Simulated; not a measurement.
# NbN (P-6m2): one cell, many starting occupations (series 2)

Task: map the metastable states of NbN (P-6m2) by varying the start. Cell and atoms stay fixed.

Program: an electronic-structure code. Level of theory: DFT PBE+U (U_eff = 1 eV on Nb d), plane waves, PAW. These are calculated values, not measurements.

## 1. Starting point

It takes space group P-6m2 (No. 187, hexagonal). The conventional cell has a = 2.940 Å, b = 2.940 Å, c = 2.790 Å, α = 90.00°, β = 90.00°, γ = 120.00°. Around Nb (site symmetry -6m2) lie 6 N at 2.20 Å. N (site symmetry -6m2) is surrounded by 6 Nb at 2.20 Å.

Structure file:

```xyz
2
Lattice="2.9400 0.0000 0.0000 -1.4700 2.5461 0.0000 0.0000 0.0000 2.7900" Properties=species:S:1:pos:R:3 pbc="T T T"
Nb    0.0000    0.0000    1.3950
N     1.4700    0.8487    0.0000
```

Magnetic order typed: ferromagnetic.

The runs: random orbitals: single harmonics, second filling; random orbitals: fully mixed, first filling; random orbitals: single harmonics, first filling; random orbitals: fully mixed, one electron fewer; random orbitals: drawn by pairs, second filling.

An earlier series on this cell reached its lowest free state from «random orbitals: single harmonics, first filling», perhaps among other starts (it ended without moments).

## 2. Random orbitals: single harmonics, second filling

input.yaml

```yaml
crystal:
  lattice:
    - [2.93999649, 0.0, 0.0]
    - [-1.46999825, 2.54611165, 0.0]
    - [0.0, 0.0, 2.7899986]
  atoms:
    - { symbol: Nb, position: [0.0, 0.0, 0.5], spin: 0.3 }
    - { symbol: "N", position: [0.6666666667, 0.3333333333, 0.0] }
basis:
  ecutwfc: 420
  ecutrho_ratio: 4
kpoints:
  mp_grid: { grid: [7, 7, 7] }
hamiltonian:
  xc: pbe
  hubbard:
    sites:
      - { site: 0, l: d, u_eff: 1.0, starting_ns: [{ spin: up, occupation_matrix: s0up }, { spin: down, occupation_matrix: s0down }] }
    occupation_matrices:
      s0up:
        matrix:
          - [0.97, 0.0, 0.0, 0.0, 0.0]
          - [0.0, 0.02, 0.0, 0.0, 0.0]
          - [0.0, 0.0, 0.02, 0.0, 0.0]
          - [0.0, 0.0, 0.0, 0.02, 0.0]
          - [0.0, 0.0, 0.0, 0.0, 0.02]
      s0down:
        matrix:
          - [0.02, 0.0, 0.0, 0.0, 0.0]
          - [0.0, 0.97, 0.0, 0.0, 0.0]
          - [0.0, 0.0, 0.02, 0.0, 0.0]
          - [0.0, 0.0, 0.0, 0.02, 0.0]
          - [0.0, 0.0, 0.0, 0.0, 0.02]
    ns_hold: { iters: 12 }
scf:
  occupations: { method: gaussian, width: 0.05 }
  lower_state_search: "off"
  max_iter: 150
output:
  forces: true
  stress: true
  eigenvalues: true
  populations: true
  hubbard: { sites: [{ site: 0, l: d }] }
magnetization:
  spin_polarized: true
```

The typed matrices put 0.97 on the chosen orbitals and 0.02 on the others, and are held for 12 cycles.

Launch:

```console
$ dft run input.yaml --threads 2 --pin off --max-ram 3072MiB --backend cpu --events-out ev --progress --plain --runs-dir out
```

Standard output, cut to the lines that bear on the results:

```text
Warning: crystal.symmetry: narrowed to the stabiliser of the occupation matrices — unitary ops 12 → 4; lowered by the specified shell (site 0, l: d); largest admitted image defect 1.9e-9, smallest excluded 7.1e-1 — at a splitting's scale: the group the occupation matrices' own texture admits
Warning: RAYON_NUM_THREADS=2 ignored (pool sized by the plan → 2); use --threads N
Nb: projections on atomic orbitals take those of the free atom [Ar 3d10] 4s2 4p6 4d4 5s1, of charge +0.00 (hamiltonian.pseudopotentials.projection_atoms); the dataset's partial waves leave at most 4.9e-6 of an orbital's norm unspanned inside its sphere
N: projections on atomic orbitals take those of the free atom [He] 2s2 2p3, of charge +0.00 (hamiltonian.pseudopotentials.projection_atoms); the dataset's partial waves leave at most 9.3e-9 of an orbital's norm unspanned inside its sphere
[...]
Pseudopotentials: kind: paw
Pseudopotential: Nb, paw, valence charge 13, recommended cutoff 420 eV (normal), Nb.paw
Pseudopotential: N, paw, valence charge 5, recommended cutoff 420 eV (normal), N.paw
Functional definition: PBE
[...]
Crystal: 2 atoms, lattice volume = 20.885 Å³
Basis set: ecut = 420 eV, 405 PW (Γ), exchange–correlation on 40×40×40 points (8 copies of the dense FFT grid, shifted against one another)
Bands: 14, of which v1, the nominal top of the filled ones, is band 9 counted from 1 (8 counted from 0)
Symmetry: 4 space group operations
k-points: 64 of 343 (time reversal used)
[...]
Starting moments: Σ|m| = 0.3 μB on 1 of 2 sites
[...]
SCF iter   1: F=—  HF=-4937.091728 eV  |F-HF|=—  |Δ(HF+E_count)|=         —  Δρ=6.06e-2 (↑6.06e-2 ↓4.90e-2)  dr2=2.85e0  dr2_m=3.52e-2  M=0.012 μB ∫|m|=0.077 μB  β_m=0.30  ethr=3.10e-3  ⟨swp⟩=5.2  Hψ=8659  notcnv=0
[...]
WARN: the starting moments were not kept: the SCF closed with an absolute magnetisation of 2.1e-6 μB, where they sum to 0.3 μB in size (1 site). That is at most 0.1 of that sum. Measured as dr2_m measures the in/out step, that magnetisation stands 1.3e-12 eV from none, at or under the [...]
WARN: hamiltonian.hubbard: on 2 of 2 specified blocks the occupation matrix of this SCF's result fails the test of the specified filling. At site 0 ↑ (sites count from 0 in the list of atoms of the cell that this SCF solves) the least filled combination of the orbitals specified full has [...]
Free energy (F): -4937.326508 eV
[...]
E sigma→0 (E₀):  -4937.326508 eV
Fermi energy:    20.079094 eV
[...]
--- Specified on-site occupations, and those of the state reported ---
  electrons in the specified blocks: 2.1000 specified, 3.9415 found
  site 0 (l=d) ↓: largest change of an orbital's occupation 0.6748; electrons 1.0500 specified, 1.9708 found; spectral distance 0.8379
  site 0 (l=d) ↑: largest change of an orbital's occupation 0.4567; electrons 1.0500 specified, 1.9708 found; spectral distance 0.8379
--- Forces (eV/Å), atoms counted from 1 ---
  atom   1  Nb    -0.00000000     0.00000115    -0.00000000
  atom   2  N      0.00000000    -0.00000578    -0.00000000
[...]
--- Stress (GPa, compression-positive) ---
       12.073164      -0.000000       0.000000
       -0.000000      12.073228      -0.000000
        0.000000      -0.000000      30.731807
  P = ⅓ Tr σ = 18.2927 GPa (182.927 kbar)
--- Band table (eV; the first three rows and the last of 128) ---
  k-point 0 ↑: bands = ["-35.5890", "-11.1977", "-11.0880", "-11.0880", "3.0383", "15.3551", "15.3551", "15.8847", "17.7121", "23.3717", "23.5281", "23.5281", "23.6360", "23.6360"]
[...]
Occupation matrices written to <dir>
--- Löwdin populations: 2 sites ---
  site symbol       q [e]    m [muB]
     0     Nb     12.3321    -0.0000
     1      N      5.5949     0.0000
  spilling = 0.004054 (of n_electrons = 18.000000)
--- Occupation matrices: 1 shell (run DFT+U table (all-electron-ortho-atomic); ε = 2.50e-4) ---
  Nb0 d_4D: site group D3h (-6m2)
  Nb0 d_4D up     Tr n = 1.9708  λ = 0.295 0.295 0.434 0.434 0.513  [2× xz 0.50 E''(1.00) | 2× x2-y2 0.50 E'(1.00) | z2 1.00 A1'(1.00)]
  Nb0 d_4D dn     Tr n = 1.9708  λ = 0.295 0.295 0.434 0.434 0.513  [2× xz 0.50 E''(1.00) | 2× x2-y2 0.50 E'(1.00) | z2 1.00 A1'(1.00)]
  specified occupation → Nb0 d_4D up: matrix, ‖Δ‖_F = 0.8379, Tr Δ = -0.9208, displaced = 0.9171, d_λ = 0.8379; orbital distance = 0.0000
  specified occupation → Nb0 d_4D dn: matrix, ‖Δ‖_F = 1.0567, Tr Δ = -0.9208, displaced = 1.1352, d_λ = 0.8379; orbital distance = 1.4142
  Tr n, λ and their labels are of the run-group-symmetrised matrices; stabiliser: 24 of 24 elements of G0×{1,Θ} (closed), max defect 1.6e-6 at τ = 5.3e-5
```

It took 8.1 s on 2 threads of Arm Neoverse V2, shared host; peak memory 0.32 GiB.

Result: no gap, pressure 18.3 GPa, no moment over 0.05 μB in any sphere, largest force component 0.00 eV/Å, 4 symmetry operations imposed. The program reports that the typed filling wasn't kept.

How the shells are filled (orbitals counted by the eigenvalues of the occupation matrices):

```tsv
shell	channel	electrons	over 0.8	0.2 to 0.8	under 0.2
Nb 4d (atom 1)	up	1.97	0	5	0
Nb 4d (atom 1)	down	1.97	0	5	0
```

## 3. Random orbitals: fully mixed, first filling

Edit input.yaml of step 2 so:

```diff
@@ -6,3 +6,3 @@
   atoms:
-    - { symbol: Nb, position: [0.0, 0.0, 0.5], spin: 0.3 }
+    - { symbol: Nb, position: [0.0, 0.0, 0.5], spin: 2.0 }
     - { symbol: "N", position: [0.6666666667, 0.3333333333, 0.0] }
@@ -21,3 +21,10 @@
         matrix:
-          - [0.97, 0.0, 0.0, 0.0, 0.0]
+          - [0.50746, 0.33116, 0.18036, 0.04704, -0.28471]
+          - [0.33116, 0.4561, 0.2988, -0.05156, 0.15002]
+          - [0.18036, 0.2988, 0.23391, -0.05233, 0.1814]
+          - [0.04704, -0.05156, -0.05233, 0.05758, -0.16334]
+          - [-0.28471, 0.15002, 0.1814, -0.16334, 0.74495]
+      s0down:
+        matrix:
+          - [0.02, 0.0, 0.0, 0.0, 0.0]
           - [0.0, 0.02, 0.0, 0.0, 0.0]
@@ -26,10 +33,3 @@
           - [0.0, 0.0, 0.0, 0.0, 0.02]
-      s0down:
-        matrix:
-          - [0.02, 0.0, 0.0, 0.0, 0.0]
-          - [0.0, 0.97, 0.0, 0.0, 0.0]
-          - [0.0, 0.0, 0.02, 0.0, 0.0]
-          - [0.0, 0.0, 0.0, 0.02, 0.0]
-          - [0.0, 0.0, 0.0, 0.0, 0.02]
-    ns_hold: { iters: 12 }
+    ns_hold: { iters: 5 }
 scf:
```

The typed matrices are held for 5 cycles.

Launch:

```console
$ dft run input.yaml --threads 2 --pin off --max-ram 3072MiB --backend cpu --events-out ev --progress --plain --runs-dir out
```

Standard output, cut to the lines that bear on the results:

```text
Warning: crystal.symmetry: narrowed to the stabiliser of the occupation matrices — unitary ops 12 → 1; lowered by the specified shell (site 0, l: d); largest admitted image defect 2.2e-16, smallest excluded 4.3e-1 — at a splitting's scale: the group the occupation matrices' own texture admits
Warning: RAYON_NUM_THREADS=2 ignored (pool sized by the plan → 2); use --threads N
Nb: projections on atomic orbitals take those of the free atom [Ar 3d10] 4s2 4p6 4d4 5s1, of charge +0.00 (hamiltonian.pseudopotentials.projection_atoms); the dataset's partial waves leave at most 4.9e-6 of an orbital's norm unspanned inside its sphere
N: projections on atomic orbitals take those of the free atom [He] 2s2 2p3, of charge +0.00 (hamiltonian.pseudopotentials.projection_atoms); the dataset's partial waves leave at most 9.3e-9 of an orbital's norm unspanned inside its sphere
[...]
[... 4 set-up lines as earlier in the session ...]
[...]
Crystal: 2 atoms, lattice volume = 20.885 Å³
Basis set: ecut = 420 eV, 405 PW (Γ), exchange–correlation on 40×40×40 points (8 copies of the dense FFT grid, shifted against one another)
[...]
WARN: the starting moments were not kept: the SCF closed with an absolute magnetisation of 7.7e-7 μB, where they sum to 2 μB in size (1 site). That is at most 0.1 of that sum. Measured as dr2_m measures the in/out step, that magnetisation stands 1.6e-13 eV from none, at or under the [...]
WARN: hamiltonian.hubbard: on 2 of 2 specified blocks the occupation matrix of this SCF's result fails the test of the specified filling. At site 0 ↑ (sites count from 0 in the list of atoms of the cell that this SCF solves) the least filled combination of the orbitals specified full has [...]
  atom   2  N     -0.00000047     0.00000016    -0.00000018
[...]
--- Stress (GPa, compression-positive) ---
       12.073163      -0.000001       0.000000
       -0.000001      12.073158      -0.000001
        0.000000      -0.000001      30.731760
  P = ⅓ Tr σ = 18.2927 GPa (182.927 kbar)
--- Band table (eV; the first three rows and the last of 344) ---
  k-point 0 ↑: bands = ["-35.5890", "-11.1977", "-11.0880", "-11.0880", "3.0383", "15.3551", "15.3551", "15.8847", "17.7121", "23.3717", "23.5281", "23.5281", "23.6360", "23.6360"]
[...]
Occupation matrices written to <dir>
--- Löwdin populations: 2 sites ---
  site symbol       q [e]    m [muB]
     0     Nb     12.3321     0.0000
     1      N      5.5949    -0.0000
  spilling = 0.004054 (of n_electrons = 18.000000)
--- Occupation matrices: 1 shell (run DFT+U table (all-electron-ortho-atomic); ε = 1.11e-4) ---
  Nb0 d_4D: site group D3h (-6m2)
  Nb0 d_4D up     Tr n = 1.9708  λ = 0.295 0.295 0.434 0.434 0.513  [2× xz 0.50 E''(1.00) | 2× x2-y2 0.50 E'(1.00) | z2 1.00 A1'(1.00)]
  Nb0 d_4D dn     Tr n = 1.9708  λ = 0.295 0.295 0.434 0.434 0.513  [2× xz 0.50 E''(1.00) | 2× x2-y2 0.50 E'(1.00) | z2 1.00 A1'(1.00)]
  specified occupation → Nb0 d_4D up: matrix, ‖Δ‖_F = 1.0356, Tr Δ = +0.0292, displaced = 1.1214, d_λ = 0.9049; orbital distance = 1.2927
  specified occupation → Nb0 d_4D dn: matrix, ‖Δ‖_F = 0.8584, Tr Δ = -1.8708, displaced = 0.9354, d_λ = 0.8584; orbital distance = 0.0000
  Tr n, λ and their labels are of the run-group-symmetrised matrices; stabiliser: 24 of 24 elements of G0×{1,Θ} (closed), max defect 5.6e-7 at τ = 2.4e-5
```

Run time: 11 s. Hardware: 2 threads of Arm Neoverse V2, shared host; peak memory 0.41 GiB.

Result: no gap, pressure 18.3 GPa, no moment over 0.05 μB in any sphere, largest force component 0.00 eV/Å, 1 symmetry operation imposed. The program reports that the typed filling wasn't kept.

The shells' filling, with natural orbitals sorted by occupation:

```tsv
shell	channel	electrons	over 0.8	0.2 to 0.8	under 0.2
Nb 4d (atom 1)	up	1.97	0	5	0
Nb 4d (atom 1)	down	1.97	0	5	0
```

[end of part 1 of 2]
